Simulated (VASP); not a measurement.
Input of a VASP 6.6.1 run:

File INCAR:

```
SYSTEM = NiO2
PREC     = Accurate       ! precision mode
ENCUT    = 600            ! plane-wave cutoff, eV
EDIFF    = 1E-6           ! SCF threshold, eV
ISMEAR   = -1             ! smearing method
SIGMA    = 0.05           ! smearing width, eV
LREAL    = .False.        ! projectors in reciprocal space
LASPH    = .True.         ! aspherical terms in the spheres
NELM     = 150            ! most SCF steps
ALGO     = Fast           ! electronic algorithm
ISIF     = 3              ! what is computed and relaxed
LWAVE    = .False.        ! write WAVECAR
LCHARG   = .False.        ! write CHGCAR
ISPIN    = 2              ! spin polarisation
MAGMOM   = 1 0 0          ! initial moments
LORBIT   = 11             ! projections on sites
LMAXMIX  = 4              ! l up to which the mixer works
GGA      = PE             ! functional
IBRION   = 2              ! ionic algorithm
NSW      = 60             ! ionic steps
EDIFFG   = -0.02          ! ionic threshold
PSTRESS  = 300
```

The input KPOINTS:

```
Automatic mesh
0
Gamma
  8 8 5
  0 0 0
```

POSCAR

```
NiO2
1.0
    2.7987818650      0.0000000000      0.0000000000
   -1.3993909325      2.4238161948      0.0000000000
    0.0000000000      0.0000000000      4.6182730000
Ni O
1 2
Direct
    0.0000000000      0.0000000000      0.5000000000
    0.3333333333      0.6666666667      0.2939610000
    0.6666666667      0.3333333333      0.7060390000
```

Potentials or basis: VASP PAW PBE potentials, release 64 (Ni, O).

Run with:

```console
$ cat potpaw_PBE.64/Ni/POTCAR potpaw_PBE.64/O/POTCAR > POTCAR
$ mpirun -np 1 vasp_std > vasp.out
```

Task: What does it give for the net moment?

Result: 0.00 μB per cell.

Task: What does it give for the space group after relaxing (to 0.05 Å)?

Result: P-3m1 (No. 164).

Task: Estimate the relaxed volume.

Result: 8.02 Å³/atom.

Final structure:
```xyz
3
Lattice="2.7472 0.0000 0.0000 -1.3736 2.3791 0.0000 0.0000 0.0000 3.6819" Properties=species:S:1:pos:R:3 pbc="T T T"
Ni   -1.3736    2.3791    1.8410
O     0.0000    1.5861    0.9048
O     1.3736    0.7930    2.7771
```

Caveat: the cell is relaxed towards a set pressure, so the enthalpy falls and the energy may rise; the volume moved by over 15 % at a fixed basis, so the end points are rough.

Timing: the PBE cell relaxation behind this (3 atoms in its input) took 10 min on one MPI rank of AMD EPYC 7R43 (Zen 3). The host was shared, so the time is rough.
